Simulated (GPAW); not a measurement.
Crystal: BPO4.

```
P O B
1.0
    -2.16600    2.16600    3.32000
     2.16600   -2.16600    3.32000
     2.16600    2.16600   -3.32000
P O B
1 4 1
Direct
  0.00000 0.00000 0.00000
  0.00700 0.60900 0.87800
  0.87100 0.99300 0.60200
  0.73100 0.12900 0.12200
  0.39100 0.26900 0.39800
  0.75000 0.25000 0.50000
```

Program: GPAW 26.7.0. Alike in all runs: task band structure; no spin polarisation; cell as given; k mesh 6 × 6 × 6; cutoff (eV) 800; smearing fermi-dirac 0.05 eV.

Task: Order these runs on this cell by their pressure, lowest first.
A. level PBEsol; potentials or basis PAW data sets generated in the run's folder for this functional, pw
B. level r2SCAN; potentials or basis GPAW PAW data sets (gpaw-data 1.2.1), pw
C. level LDA; potentials or basis the program's PAW data sets (release 1.2.1) made for this functional, pw

Result: C (1.1 GPa), B (3.7 GPa), A (6.5 GPa).

Caveats: the PAW data sets were made with another functional, which shifts forces and pressure a little (some runs).

Runs at the PBE level aren't shown here.

Wall-clock times with 6 atoms in the input: LDA band structure, 2.5 min; PBEsol band structure, 2.6 min; r2SCAN band structure, 6.8 min. They ran on one thread of Intel Xeon Platinum 8488C (Sapphire Rapids). Each time covers all that its run computed. The hosts were shared with other jobs.
